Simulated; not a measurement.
# Relaxation of Nb3Te4, part 2 of 2

The start is Nb3Te4, a database entry, slightly rescaled. Where does it settle when we relax cell and atoms, and what is it like there?

DFT, r2SCAN, no spin polarisation, plane waves, PAW. Relaxing cell and atoms. The steps go on from the part before.

## Step 6: Fields in real space

Maps in the plane spanned by a and b at height 0.250 along c (axes of the input's cell), one cell: a runs left to right (26 points from zero), b bottom to top (26 points), 120° apart. These are the smooth PAW fields, not the true ones near the nuclei.

Valence density. Ten steps from '0' (0.00 e/Å³) to '9' (16.60 e/Å³), finer at the low end (step k begins (100^(k/10) - 1)/99 of the way up):
```
00000001111111122332100000
00000001111111111211000000
00000000000111111000000000
00000000001111000000000000
11100000012211000000000001
32100001233321000000000123
53210012366321000110001246
63110123898320001111012489
52111136996310011111123799
32111236863210112331124785
21111233332111135642123443
11111122211111367752122222
21100011111112577731112222
31100000011112576411112455
31100000112222443111114776
21100001123322211111136775
11100002355422111111147763
11000013698421111111135431
00000125997321111111122111
00000136874211111111111100
00000134432123431112222100
00000122221257642223432100
00000011111477742247742100
00000000013677522489842000
00000000113565223599631000
00000000112332123565310000
```

ELF. Ten even steps from '0' (0.00) to '9' (0.80):
```
00000012321134566667861000
00000012211355456776200000
31000011111343234310000001
86200000013553211000000027
98610000157885100000000289
77731003666785000111002898
46741157533573001222117864
26632585101561012331158500
46523873003651112221286100
56435863136731111430486103
65545765578533139971486456
34533567885453395781487774
23311135533542871951356311
31110001224531799611222678
31110001356641684112118979
22210014665673211122149159
23210037643576212221169794
32100176200475222221158732
21000674001683111221111011
00002874016841111123444211
00006986568415641258888510
00018998884189982676668720
00037887520771963741158820
00012221113957717500069820
00000001124998146300489710
00000002322332365424798300
```

Atoms within 0.2 Å of the plane, in fractions of a and b: Te at (0.34, 0.27), Te at (0.73, 0.06), Te at (0.94, 0.66), Nb at (0.49, 0.10), Nb at (0.90, 0.39), Nb at (0.61, 0.51), Te at (0.33, 0.67).

Scans along the contacts give these minima of the density:

```csv
contact,length (Å),minimum at (fraction),density (e/Å³),ELF
Te1–Nb11,2.785,0.53,0.367,0.34
Nb7–Nb10,2.955,0.50,0.328,0.49
```

## Step 7: Results

The summary covers parts 1 to 2.

| quantity | value |
| --- | --- |
| moves | 3 |
| energy gained | 23.2 meV/atom |
| largest move | 0.03 Å (Nb) |
| space group (0.01 Å), before / after | P6_3/m / P6_3/m |
| cell | a = 10.807 Å, b = 10.807 Å, c = 3.665 Å, α = 90.00°, β = 90.00°, γ = 120.00° |
| volume | 26.48 Å³/atom (+5.8 %) |
| pressure at the end | 0.01 GPa |
| formation energy (elements from separate runs) | -0.56 eV/atom |
| character | metal |
| density of states, mean within 0.25 eV of the Fermi level | 5.4 per eV per cell |

The volume grew by 5.8 %, and the largest move of an atom is 0.03 Å apart from the change of the cell; the energy fell by 23.2 meV per atom. With 12 symmetry operations imposed, the end may be a saddle point towards distortions that break them. Bands cross the Fermi level: a metal; within 0.25 eV of the Fermi level the density of states averages 5.4 per eV per cell, mostly Nb d (74 %) and Te p (23 %). Against the elements' reference phases (Te trigonal tellurium, Nb bcc; separate runs with the same functional) the formation energy is -0.56 eV per atom, a bound cell by that test.

Cost: the run behind this (14 atoms in its input) took 6.7 min (wall time) on 2 threads (processor not recorded). The command was `dft run input.yaml --threads 2 --pin off --max-ram 3584MiB --backend cpu --events-out ev --progress --plain --runs-dir out`. The program was a development build.
